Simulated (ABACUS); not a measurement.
ZnCdSe2 under changes of volume

One of the cells (25.676 Å³/atom); the others are scaled copies at fixed shape and fractional positions:

```
Cd Se Zn
1.0
     4.15045    0.00000    0.00000
     0.00000    4.15045    0.00000
     0.00000    0.00000    5.96197
Cd Se Zn
1 2 1
Direct
  0.00000 0.00000 0.00000
  0.50000 0.00000 0.27392
  0.00000 0.50000 0.72608
  0.50000 0.50000 0.50000
```

The cell comes from a database or a generator and needn't be the stable form of this composition.

```yaml
Program: ABACUS 3.10.1
Functional: PBEsol
Potentials_or_basis: PseudoDojo NC SR 0.4.1 PBEsol standard
Cutoff: 1401 eV
Density_cutoff: 5606 eV
Basis: plane waves
k_mesh: 7 × 7 × 5
Occupations: fermi-dirac, width 0.05 eV
Spin: no spin polarisation
```

```tsv
volume (Å³/atom)	energy over the lowest point (meV/atom)	pressure (GPa)	gap on the mesh (eV)	largest force (eV/Å)
24.135	7.20	2.5	0.83	0.005
24.649	1.48	1.1	0.78	0.019
25.162	0.00	-0.2	0.72	0.031
25.676	2.28	-1.3	0.66	0.043
26.189	7.92	-2.3	0.61	0.052
26.703	16.54	-3.1	0.56	0.061
27.216	?	?	?	?
```

What does the run at 27.216 Å³/atom give?

Energy over the lowest point 27.84 meV/atom; pressure -3.9 GPa; gap on the mesh 0.51 eV; largest force 0.069 eV/Å.

Worked out: A Birch-Murnaghan fit of order 3 (a polynomial in V^(-2/3)) to the other rows has its minimum at 25.10 Å³/atom with B0 = V·E''(V) = 58 GPa and B' = 4.7 at fixed shape and positions, which overstates the stiffness. It gives 27.80 meV/atom at 27.216 Å³/atom, against the run's 27.84, and -dE/dV = -3.9 GPa, against -3.9. A straight line through the other rows of the gap, of slope -2.71 eV per unit of ln V (its deformation potential), extrapolates to 0.51 eV, against the run's 0.51.

Energies are extrapolated to zero smearing.

Spin-orbit coupling on Cd, Se is left out.

Run times: 7 timed runs behind this (PBEsol equation of state; inputs of 4 atoms) took 58 to 76 s of wall time each (median 65 s), on 4 MPI ranks of Intel Xeon 6975P-C (Granite Rapids). Launch command: `OMP_NUM_THREADS=1 mpirun -np 4 abacus > log`. The hosts were shared with other jobs, which can slow a run.
